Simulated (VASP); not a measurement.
# Energy and pressure at two fixed cells: exchange parameters left out

Each of these inputs has this fault, where another one for the same material works. The last column compares the two results.

| Material | Functional | What happens |
|---|---|---|
| CdTe, R3m (no. 160) | optB88-vdW | pressure 34.76 in place of 3.98 GPa; energy difference -204.2 in place of -19.7 meV/atom |
| PbSe, R3m (no. 160) | rev-vdW-DF2 | pressure 1.44 in place of 1.09 GPa; energy difference -4.0 in place of -2.1 meV/atom |
| NiO, R3m (no. 160) | optB86b exchange with PBE correlation | little changes: energy difference within 1 meV/atom; pressure within 0.1 GPa |

The input for CdTe that works:

INCAR:
```
SYSTEM = CdTe
AGGAC = 0.0 ; ALGO = Normal
EDIFF = 1E-7 ; ENCUT = 520
GGA = BO ; GGA_COMPAT = .False.
ISIF = 2 ; ISMEAR = 0
KPAR = 4 ; LASPH = .True.
LCHARG = .False. ; LREAL = .False.
LUSE_VDW = .True. ; LWAVE = .False.
NBANDS = 16 ; NELM = 150
PARAM1 = 0.1833333333 ; PARAM2 = 0.22
PREC = Accurate ; SIGMA = 0.02
```

KPOINTS:
```
Automatic mesh
0
Gamma
  6 6 6
  0 0 0
```

POSCAR.step1:
```
CdTe
1.0
    0.0000000000      3.2367347371      3.2367347371
    3.2367347371      0.0000000000      3.2367347371
    3.2367347371      3.2367347371      0.0000000000
Te Cd
1 1
Direct
    0.7500000000      0.7500000000      0.7500000000
    0.0045035100      0.0045035100      0.0045035100
```

POSCAR.step2:
```
CdTe
1.0
    0.0000000000      3.2050000000      3.2050000000
    3.2050000000      0.0000000000      3.2050000000
    3.2050000000      3.2050000000      0.0000000000
Te Cd
1 1
Direct
    0.7500000000      0.7500000000      0.7500000000
    0.0045035100      0.0045035100      0.0045035100
```

Commands (each step's output is kept before the next begins):
```
cat potpaw_PBE.64/Te/POTCAR potpaw_PBE.64/Cd/POTCAR > POTCAR
cp POSCAR.step1 POSCAR
mpirun -np 4 vasp_std > vasp.out
rm WAVECAR CHG
cp POSCAR.step2 POSCAR
mpirun -np 4 vasp_std > vasp.out
```

Changes against the working input:
```
(all steps)
- PARAM1 = 0.1833333333
- PARAM2 = 0.22
```

The working inputs serve as the yardstick here. Their own meshes and cutoffs needn't be converged.

Run times: 9 timed runs behind this (inputs of 2 atoms) needed 18 s to 35 min of wall time each (median 93 s), on 4 MPI ranks of Intel Xeon 6975P-C (Granite Rapids). Of these: rev-vdW-DF2 relaxation, 21 min; optB88-vdW relaxation, 30 min. Each time covers all that its run computed. The hosts were shared, so the times are rough.
